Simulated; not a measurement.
## Te vacancy in TePb

Level of theory: PBE, collinear spin, scalar-relativistic; plane waves to 420 eV (PAW set soft_2), k-mesh 2×2×2 shifted by half a step.

The relaxed host crystal (Kohn–Sham gap 0.83 eV):

```xyz
2
Lattice="0.0000 3.2848 3.2848 3.2848 0.0000 3.2848 3.2848 3.2848 0.0000" Properties=species:S:1:pos:R:3 pbc="T T T"
Te    0.0000    0.0000    0.0000
Pb    3.2848    3.2848    3.2848
```

Supercell of 32 atoms, rows of the matrix [[-1,-1,3],[-1,-1,-1],[3,-1,-1]] times the cell vectors; Te vacancy at (0.000, 0.000, 0.000) in fractions of the cell above. Atoms are relaxed at the host's cell, from a start shaken by 0.03 Å near the defect.

Task: How does the lattice relax around the defect, and where do the electrons go?

Result: Distances from the empty Te site (Å), by shell of the perfect crystal:

```csv
shell,perfect crystal,"relaxed, charge 0"
6 Pb,3.28,3.17 (2.82 to 3.52)
```

| charge | moment of the cell (μB) | gap of the cell on the mesh (eV) | carriers |
| --- | --- | --- | --- |
| 0 | 0.00 | 0.56 | none in the bands |

On this mesh the host's own supercell has a gap of 1.69 eV.

Formation energy of the neutral defect: 2.03 eV, taking atoms from and to the elements' standard states (no corrections for gases), so it belongs to those chemical potentials alone.

Relaxed cell at charge 0:

```
TePb V_Te charge 0
1.0
     6.5696    6.5696   -6.5696
    -6.5696   -6.5696   -6.5696
    -6.5696    6.5696    6.5696
Te Pb
15 16
Direct
  0.5031 0.2500 0.2511
  0.7484 0.0038 0.2505
  0.7489 0.5003 0.7546
  0.9999 0.5006 0.5025
  0.2529 0.2538 0.5000
  0.4998 0.9966 0.4977
  0.7537 0.7512 0.5019
  0.0000 0.7522 0.2510
  0.5032 0.5006 0.9999
  0.7484 0.2492 0.9995
  0.0043 0.2513 0.7551
  0.2448 0.9960 0.7462
  0.5000 0.7478 0.7473
  0.0042 0.0050 0.0017
  0.2535 0.7498 0.0046
  0.2821 0.3017 0.0517
  0.4951 0.9906 0.9859
  0.7609 0.7656 0.0059
  0.7604 0.2551 0.5157
  0.9838 0.2333 0.2510
  0.2530 0.9996 0.2507
  0.4811 0.7002 0.2505
  0.7567 0.5004 0.2506
  0.9841 0.5001 0.9840
  0.4951 0.2352 0.7411
  0.7539 0.0012 0.7513
  0.0052 0.0102 0.4955
  0.2510 0.7666 0.5173
  0.4805 0.5005 0.4497
  0.0052 0.7453 0.7610
  0.2531 0.5006 0.7498
```

Caveats: a moment set at the start was lost; semilocal functionals make gaps too small, which shifts levels too; small supercell, so energies and levels can be off by tenths of an eV; one random start near the defect, so other minima are possible.

The mean contraction around the vacancy hides a polar distortion: three Pb atoms on one face of the octahedron move in to about 2.82 Å, while the opposite three retreat to about 3.52 Å. Removing neutral Te leaves two electrons that the anion would have held. The zero moment and the absence of band carriers suggest that they pair in a state built from Pb 6p orbitals pointing into the void. Moving off-centre probably strengthens the Pb–Pb overlap on one face, helped by the soft polar modes of PbTe.

This localised picture sits uneasily with the n-type conduction of Pb-rich PbTe, usually linked to donor Te vacancies. The mesh probably misses the band edges at L, as the host gap of 1.69 eV against 0.83 eV indicates, so a state that looks bound here could lie in the true conduction band. Spin–orbit coupling, absent here, would also lower the Pb 6p conduction edge markedly. The results therefore support an off-centre, spin-paired neutral vacancy, but not a deep level.

Run times: 5 of the runs behind this needed 1.2 s to 16 min of wall time each (median 12 s), on 8 threads of Arm Neoverse V1. Among them: PBE cell relaxation (2 atoms), 1.4 s; PBE single point (32 atoms), 12 s; PBE phonon run, 21 s; PBE relaxation (31 atoms), 16 min. Launch command: `dft run input.yaml --threads 8 --pin off --max-ram 16384MiB --backend cpu --events-out ev --progress --plain --runs-dir out`. The times give a sense of scale, and aren't a controlled comparison. The machines were shared with other jobs. The program was a development build.
